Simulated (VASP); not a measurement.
Crystal: HfTe2.

```
CELL_PARAMETERS angstrom
3.99240 0.00000 0.00000
-1.99620 3.45752 0.00000
0.00000 0.00000 7.03236
ATOMIC_POSITIONS crystal
Hf 0.00000 0.00000 0.00000
Te 0.33333 0.66667 0.24730
Te 0.66667 0.33333 0.75270
```

The cell is a database's computed one.

| Quantity | Value |
| --- | --- |
| Program | VASP 6.6.1 |
| Task | relaxation of cell and atoms |
| Functional | PBEsol |
| Dispersion | D3(BJ) |
| Potentials or basis | VASP PAW PBE potentials, release 64 (Hf_pv, Te) |
| Cutoff | 700 eV |
| k mesh | 9 × 9 × 6 |
| Occupations | gaussian, width 0.02 eV |
| Spin | no spin polarisation |

At the start: pressure -4.1 GPa; volume 32.36 Å³/atom.

Question: How do energy, volume and symmetry change on relaxing?

Answer: Over 25 steps the energy falls by 100.2 meV/atom and the volume is 26.41 Å³/atom (-18.4 %); space group P-3m1 (No. 164, to 0.05 Å).

The path:
```tsv
step	energy change (eV)	largest force (eV/Å)	pressure (GPa)	volume (Å³)
1	0.0000	0.0121	-4.10	97.07
2	-0.0373	1.3898	3.96	85.90
3	-0.0916	0.7344	0.07	90.53
4	-0.1363	0.5839	-0.08	88.85
5	-0.2044	0.0857	-0.67	83.90
6	-0.2388	0.2462	0.82	80.68
7	-0.2510	0.3641	2.30	77.97
8	-0.2725	0.2128	1.78	77.68
9	-0.2886	0.0655	1.02	77.17
10	-0.2887	0.0967	0.95	77.11
11	-0.2932	0.1035	0.50	77.79
12	-0.2966	0.1264	-0.55	79.47
13	-0.2995	0.0058	-0.21	79.64
14	-0.2997	0.0349	-0.11	79.70
15	-0.3001	0.0339	-0.04	79.56
16	-0.3006	0.0306	0.12	79.22
17	-0.3006	0.0292	0.18	79.12
18	-0.3007	0.0279	-0.12	79.28
19	-0.3007	0.0027	0.01	79.21
20	-0.3007	0.0036	0.01	79.21
21	-0.3007	0.0043	0.01	79.21
22	-0.3007	0.0024	0.01	79.23
23	-0.3007	0.0007	0.01	79.24
24	-0.3007	0.0000	0.00	79.24
25	-0.3007	0.0006	0.00	79.24
```

Final structure:
```
Hf Te
1.0
     3.78092    0.00000    0.00000
    -1.89046    3.27438    0.00000
     0.00000    0.00000    6.40053
Hf Te
1 2
Direct
  0.00000 0.00000 0.00000
  0.33333 0.66667 0.28219
  0.66667 0.33333 0.71781
```

Caveat: the volume moved by over 15 % at a fixed basis, so the end points are rough; the PAW data sets were made with another functional, which shifts forces and pressure a little.

Run time: the PBEsol+D3(BJ) cell relaxation behind this (3 atoms in its input) took 21 min of wall time on one MPI rank of Intel Xeon Platinum 8488C (Sapphire Rapids). Launch command: `mpirun -np 1 vasp_std > vasp.out`. The host was shared with other jobs.
